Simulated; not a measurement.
The system is MnNi3.

```
Ni Mn
1.0
     3.59300    0.00000    0.00000
     0.00000    3.59300    0.00000
     0.00000    0.00000    3.59300
Ni Mn
3 1
Cartesian
  1.7965 1.7965 0.0000
  1.7965 0.0000 1.7965
  0.0000 1.7965 1.7965
  0.0000 0.0000 0.0000
```

Base run:

```yaml
Program: an electronic-structure code
Functional: PBE
Potentials_or_basis: built-in PAW
Cutoff: "420 eV (not typed: the program's choice for these potentials)"
k_mesh: 6 × 6 × 6
Occupations: fermi-dirac, width 0.05 eV
Spin: collinear spin, ferromagnetic start
Starting_moments: "[1.0, 1.0, 1.0, 4.0] μB"
Fixed_moment: 7 μB
```

Its results: pressure 4.7 GPa; site moments Ni +1.07; Mn +3.59 μB.

Q: The run is repeated on the same cell with these changes: fixed moment from 7 μB to 3.5 μB; moments at the start from [1.0, 1.0, 1.0, 4.0] to [0.5, 0.5, 0.5, 2.0]. What comes out?

A: Pressure -5.8 GPa; site moments Ni +0.14; Mn +3.07 μB.

Caveats: the total moment is fixed, so each spin has its own Fermi level; the thresholds are loose for stress.

Run times: of two timed runs behind this (PBE single point; inputs of 4 atoms), the shorter took 3.6 s of wall time and the longer 3.9 s, on 2 threads of Arm Neoverse V1. The hosts were shared, and the program was a development build.
